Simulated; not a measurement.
# LuAl2Ge2

**The experiment.** The Crystallography Open Database holds a cell as deposited of trigonal LuAl2Ge2 (space group P-3m1), temperature not stated (2002): a, c = 4.160, 6.615 Å, 19.83 Å³/atom.

Computed with an electronic-structure code (plane waves, PAW, 420 eV cutoff): PBE, scalar-relativistic, no spin polarisation, Γ-centred 8×8×4 mesh, 0.05 eV Gaussian smearing. The datasets are the program's generated set soft_2.

Space group P-3m1 (No. 164). a = 4.281 Å, b = 4.281 Å, c = 6.440 Å, α = 90.00°, β = 90.00°, γ = 120.00°
```tsv
atom	site	symmetry	x	y	z
Lu	1a	-3m.	0.0000	0.0000	0.0000
Al	2d	3m.	0.3333	0.6667	0.6509
Ge	2d	3m.	0.3333	0.6667	0.2515
```

The chain of runs began from a cell as deposited in COD, expanded in volume.

The cell above was scaled in volume, and shape and atoms were relaxed at each volume within its symmetry. Energies are counted from the cell above.

Cell and atoms are those of this level's equilibrium.

```json
{"V (Å³/atom)": "19.321", "ΔE (meV/atom)": "15.54", "P from the stress (GPa)": "4.65"}
{"V (Å³/atom)": "19.627", "ΔE (meV/atom)": "8.00", "P from the stress (GPa)": "3.25"}
{"V (Å³/atom)": "20.036", "ΔE (meV/atom)": "1.95", "P from the stress (GPa)": "1.54"}
{"V (Å³/atom)": "20.445", "ΔE (meV/atom)": "0.00", "P from the stress (GPa)": "0.01"}
{"V (Å³/atom)": "20.854", "ΔE (meV/atom)": "1.75", "P from the stress (GPa)": "-1.36"}
{"V (Å³/atom)": "21.263", "ΔE (meV/atom)": "6.81", "P from the stress (GPa)": "-2.60"}
{"V (Å³/atom)": "21.876", "ΔE (meV/atom)": "19.94", "P from the stress (GPa)": "-4.21"}
{"V (Å³/atom)": "22.490", "ΔE (meV/atom)": "38.58", "P from the stress (GPa)": "-5.51"}
```

Problem. Do the energies and the pressures agree? Compare −ΔE/ΔV between neighbouring points (1 meV/Å³ = 0.1602 GPa) with the mean of their pressures.

Solution. 
| interval (Å³/atom) | −ΔE/ΔV (GPa) | mean P (GPa) |
| --- | --- | --- |
| 19.32 to 19.63 | 3.9 | 3.9 |
| 19.63 to 20.04 | 2.4 | 2.4 |
| 20.04 to 20.45 | 0.8 | 0.8 |
| 20.45 to 20.85 | -0.7 | -0.7 |
| 20.85 to 21.26 | -2.0 | -2.0 |
| 21.26 to 21.88 | -3.4 | -3.4 |
| 21.88 to 22.49 | -4.9 | -4.9 |
They differ by 0.02 GPa at most.

Problem. What do the two routes give for V0, B0 and B0′?

Solution. A third-order Birch–Murnaghan fit of the energies: V0 = 20.45 Å³/atom, B0 = 72 GPa, B0′ = 4.6. A polynomial of P in ln V, with B = −dP/d ln V at P = 0: V0 = 20.45 Å³/atom, B0 = 73 GPa, B0′ = 4.4.

B0·V0 = 72.3 GPa × 20.45 Å³ = 9.23 eV/atom sets the scale: near the minimum ΔE ≈ ½ B0 V0 x², with x = V/V0 − 1, and a pressure of 0.7 GPa squeezes the volume by about 1 %. At the ends of the curve: x = −5.5 % predicts 14.0 meV/atom and the run gives 15.5; x = +10.0 % predicts 46.1 meV/atom and the run gives 38.6. The curve is steeper than the parabola on the compressed side and flatter on the expanded side: the bulk modulus rises with pressure.

**Comparison.** The computed cell (4.281, 6.440 Å, 20.45 Å³/atom) differs from the database's by +3.1 % in volume, about +1.0 % in length. The axes miss by +2.9 %, −2.7 %, so errors cancel in the volume. PBE usually overestimates volumes by a few per cent. The static lattice also lacks zero-point motion and thermal expansion, roughly 0.8 to 2.1 % in volume at 300 K (room temperature assumed) by Grüneisen's rule, γ·3k_BT/(B0·V0) with γ of 1 to 2.5, so its own overestimate is larger than the figure.

Scalar-relativistic only: spin–orbit splittings of the heavy atoms' levels are missing. The cell is a metal with an odd number of electrons, and spin polarisation wasn't tried.

Wall time of the runs with 5 atoms in the input, where recorded: PBE fixed-volume relaxation (7 runs), 2.2 to 2.8 s each; PBE single point, 11 s. They ran on 4 threads of AMD EPYC 9R45 (Zen 5). Launch command: `dft run input.yaml --threads 4 --pin off --max-ram 8192MiB --backend cpu --events-out ev --progress --plain --runs-dir out`. Each time covers all that its run computed. The hosts were shared with other jobs. The program was a development build.
